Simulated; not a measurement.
Runs of the program on SrFe2As2. It takes space group I4/mmm (No. 139, tetragonal). Conventional cell: a = 3.924 Å, b = 3.924 Å, c = 12.364 Å, α = 90.00°, β = 90.00°, γ = 90.00°. Around Sr (site symmetry 4/mmm) lie 8 As at 3.27 Å and 8 Fe at 3.66 Å. As (site symmetry 4mm) has 4 Fe at 2.39 Å as nearest neighbours. Fe (site symmetry -4m2) is surrounded by 4 As at 2.39 Å.

| task | level | cutoff (eV) | basis error allowed | pressure (GPa) | moment (μB) | largest force (eV/Å) |
| --- | --- | --- | --- | --- | --- | --- |
| single point | PBEsol | 334 | 0.001 eV/atom | -5.8 | 0.00 | 0.93 |
| band structure | r2SCAN | 308 | 0.002 eV/atom | (a) | (b) | 0.95 |
| band structure | LDA | 308 | 0.002 eV/atom | -10.2 | 0.00 | 1.41 |
| band structure | PBEsol | 308 | 0.002 eV/atom | -5.8 | 0.00 | 0.93 |

Alike in all rows: potentials or basis all-electron LAPW, scalar-relativistic; spin collinear, ferromagnetic start; cell as given; k mesh 10 × 10 × 10; smearing fermi-dirac 0.05 eV.

Question: Estimate the missing entries.

Answer: (a) 2.8; (b) 5.45.

Caveats: only a ferromagnetic start was run, and an antiferromagnetic order may lie lower in energy (some runs); forces of over 1 eV/Å show positions far from the minimum, so gaps and moduli don't describe the material at rest (some runs).

Not every run made on this cell is shown here.

Wall times with 5 atoms in the input: r2SCAN band structure, 3.4 min; LDA band structure, 15 min; PBEsol band structure, 18 min; PBEsol single point, 36 min. They ran on 4 threads of AMD EPYC (Zen 3) or Arm Neoverse V1. Each time covers all that its run computed. The hosts were shared with other jobs. The program was a development build.
